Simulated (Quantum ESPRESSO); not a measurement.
**Sn2Pt under changes of volume**

One of the cells (22.102 Å³/atom); the others are scaled copies at fixed shape and fractional positions:

```
CELL_PARAMETERS angstrom
0.00000 3.21250 3.21250
3.21250 0.00000 3.21250
3.21250 3.21250 0.00000
ATOMIC_POSITIONS crystal
Pt 0.00000 0.00000 0.00000
Sn 0.75000 0.75000 0.75000
Sn 0.25000 0.25000 0.25000
```

- Program: Quantum ESPRESSO 7.5
- Functional: PBEsol
- Potentials or basis: PseudoDojo 0.4.1 SR PBEsol standard
- Cutoff: 1143 eV
- Density cutoff: 4572 eV
- k mesh: 7 × 7 × 7
- Occupations: fermi-dirac, width 0.05 eV
- Spin: no spin polarisation

```csv
volume (Å³/atom),energy over the lowest point (meV/atom),pressure (GPa)
20.776,52.77,10.6
21.218,27.82,7.4
21.660,?,?
22.102,2.28,2.0
22.544,0.00,-0.3
22.986,3.68,-2.3
23.428,12.64,-4.1
```

Task: What does the run at 21.660 Å³/atom give?

Result: Energy over the lowest point 11.27 meV/atom; pressure 4.6 GPa.

Worked out: A Birch-Murnaghan fit of order 3 (a polynomial in V^(-2/3)) to the other rows has its minimum at 22.48 Å³/atom with B0 = V·E''(V) = 112 GPa and B' = 4.9. It gives 11.29 meV/atom at 21.660 Å³/atom, against the run's 11.27, and -dE/dV = 4.6 GPa, against 4.6.

Energies are extrapolated to zero smearing.

Timing: 7 timed runs behind this (PBEsol single point; inputs of 3 atoms) needed 74 to 97 s of wall time each (median 89 s), on one thread of Arm Neoverse V1. Launch command: `OMP_NUM_THREADS=1 pw.x -in pw.in > pw.out`. The hosts were shared with other jobs, which can slow a run.
